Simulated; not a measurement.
Input and command of a calculation (plane waves; scalar-relativistic PAW potentials unless the input names others):

```yaml
crystal:
  lattice:
    - [3.424635129, 0.0, 0.0]
    - [-1.7123175645, 2.9658210204, 0.0]
    - [0.0, 0.0, 5.978730049]
  atoms:
    - { symbol: Ti, position: [0.0, 0.0, 0.0] }
    - { symbol: S, position: [0.3333333333, 0.6666666667, 0.2343930205] }
    - { symbol: S, position: [0.6666666667, 0.3333333333, 0.7656069795] }
basis:
  ecutwfc: 500
kpoints:
  mp_grid: { grid: [12, 12, 6] }
hamiltonian:
  xc: r2scan
scf:
  occupations: { method: gaussian, width: 0.01 }
  conv_thr: 0.3
  max_iter: 50
output:
  forces: true
  eigenvalues: true
  stress: true
```

```bash
dft run input.yaml --threads 1 --pin off --max-ram 2560MiB --backend cpu --events-out ev --progress --plain --runs-dir out
```

Q: Will this input run?

A: The program refuses it, because of a keyword of another program (scf.conv_thr: not typed → 0.3). Without that key it is accepted.

Abridged log:
```
Error: YAML parse error: error: line 18 column 3: unknown field `conv_thr`, expected one of max_iter, algorithm, n_extra_bands, self_checks, convergence, lower_state_search, omitted_lower_state_checks, lower_solution_reach, mixing, occupations, eigensolver, initial_density, exx
  --> <input>:18:3
   |
16 | scf:
17 |   occupations: { method: gaussian, width: 0.01 }
18 |   conv_thr: 0.3
   |   ^ unknown field `conv_thr`, expected one of max_iter, algorithm, n_extra_bands, self_checks, convergence, lower_state_search, omitted_lower_state_checks, lower_solution_reach, mixing, occupations, eigensolver, initial_density, exx
19 |   max_iter: 50
20 | output:
   |
```